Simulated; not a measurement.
**NaZnSO4F: Electric field gradients**

The cell is a computed structure from the Materials Project (it need not be an observed phase), taken as it stands.

```cif
data_NaZnSO4F
_symmetry_space_group_name_H-M 'C2/c'
_symmetry_Int_Tables_number 15
_cell_length_a 6.8275
_cell_length_b 8.6854
_cell_length_c 7.2457
_cell_angle_alpha 90.000
_cell_angle_beta 113.772
_cell_angle_gamma 90.000
loop_
_atom_site_label
_atom_site_type_symbol
_atom_site_symmetry_multiplicity
_atom_site_Wyckoff_symbol
_atom_site_fract_x
_atom_site_fract_y
_atom_site_fract_z
Na Na 4 e 0.5000 0.1634 0.2500
Zn Zn 4 a 0.0000 0.0000 0.0000
S S 4 e 0.5000 0.8204 0.2500
O7 O 8 f 0.6007 0.7218 0.1422
O11 O 8 f 0.3355 0.9223 0.1010
F F 4 e 0.5000 0.4143 0.2500
```

One atom of each set is listed; the run and its k-mesh use a cell of 16 atoms with edges of 5.52, 5.52, 7.25 Å.

Level of theory: DFT, r2SCAN, plane waves and PAW, scalar-relativistic, 500 eV cutoff, Γ-centred 5×5×4 k-points, Fermi–Dirac smearing 0.02 eV.

Conventions: |V_zz| ≥ |V_yy| ≥ |V_xx|, η = (V_xx − V_yy)/V_zz, C_Q = eQV_zz/h.

23Na: I = 3/2, Q = 104.0 mb; Zn-67: I = 5/2, Q = 122.0 mb; ³³S: I = 3/2, Q = -69.40 mb; ¹⁷O: I = 5/2, Q = -25.58 mb. Quadrupole moments are those of Pyykkö's year-2017 table.

```csv
site,atoms,first shell,V_zz (10²¹ V/m²),η,C_Q (MHz)
Na,2,"1 F at 2.18 Å, 6 O at 2.42–2.82 Å",-1.61,0.71,-4.05
Zn,2,"2 F at 1.96 Å, 4 O at 2.16–2.21 Å",-5.68,0.66,-16.8
S,2,4 O at 1.49–1.50 Å,0.47,0.43,-0.795
O7,4,"1 S at 1.50 Å, 1 Zn at 2.16 Å, angle 129°; also 2 Na at 2.57–2.82 Å",14.82,0.12,-9.17
O11,4,"1 S at 1.49 Å, 1 Zn at 2.21 Å, 1 Na at 2.42 Å; also 1 Na at 3.25 Å",14.99,0.09,-9.27
F,2,"2 Zn at 1.96 Å, 1 Na at 2.18 Å",10.09,0.46,–
```

At Na V_zz points along its shortest bond, to F (within 1°). At O7 V_zz points along the shorter of its two bonds, to S (within 4°). At O11 V_zz points along its shortest bond, to S (within 3°).

F has no stable isotope with a ground-state quadrupole moment in the table, so no C_Q is given.

At this cell the r2SCAN pressure is -5 GPa, so with r2SCAN the cell would shrink if it were relaxed. The entry's cell may itself be off. The largest force is 0.4 eV/Å, so the atoms aren't at the calculated equilibrium and relaxing them would move these values. With these PAW files V_zz is typically within 2 to 3 % of all-electron values, but misses above 10 % occur on Zn.

The run behind this (16 atoms in its input) took 52 s of wall time on one thread of Intel Xeon Platinum 8488C (Sapphire Rapids). Command: `dft run input.yaml --threads 1 --pin off --max-ram 2560MiB --backend cpu --events-out ev --progress --plain --runs-dir out`. The host was shared, and the program was a development build.
